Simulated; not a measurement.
Crystal: Ge2Mo.

```
CELL_PARAMETERS angstrom
-1.66010 1.66010 4.09319
1.66010 -1.66010 4.09319
1.66010 1.66010 -4.09319
ATOMIC_POSITIONS crystal
Mo 0.00000 0.00000 0.00000
Ge 0.33833 0.33833 0.00000
Ge 0.66167 0.66167 0.00000
```

The cell comes from a database or a generator and needn't be the stable form of this composition.

Program: an electronic-structure code. Alike in all runs: task band structure; potentials or basis built-in PAW; cell as given; smearing fermi-dirac 0.05 eV.

Task: Order these runs on this cell by their pressure, lowest first.
A. level r2SCAN; spin SOC, no magnetisation; k mesh 8 × 8 × 8; cutoff (eV) 500
B. level PBEsol; spin off; k mesh 11 × 11 × 11; cutoff (eV) 420
C. level BLYP; spin off; k mesh 11 × 11 × 11; cutoff (eV) 420
D. level LDA; spin SOC, no magnetisation; k mesh 8 × 8 × 8; cutoff (eV) 420

Result: D (-5.9 GPa), B (-2.3 GPa), A (0.0 GPa), C (13.4 GPa).

Caveats: the PAW data sets come from PBE, with cores solved anew for the run's functional, which leaves a small shift of forces and pressure; the potentials were made for another functional, which shifts forces and pressure (some runs).

Not every run made on this cell is shown here.

Time and hardware: 4 timed runs behind this (inputs of 3 atoms) took 8.9 s to 2.1 min of wall time each, on 2 threads of Arm Neoverse N1 or Arm Neoverse V1. Of these: PBEsol band structure, 8.9 s; r2SCAN band structure with spin-orbit coupling, 2.1 min. This isn't a like-for-like benchmark. The hosts were shared with other jobs. The program was a development build.
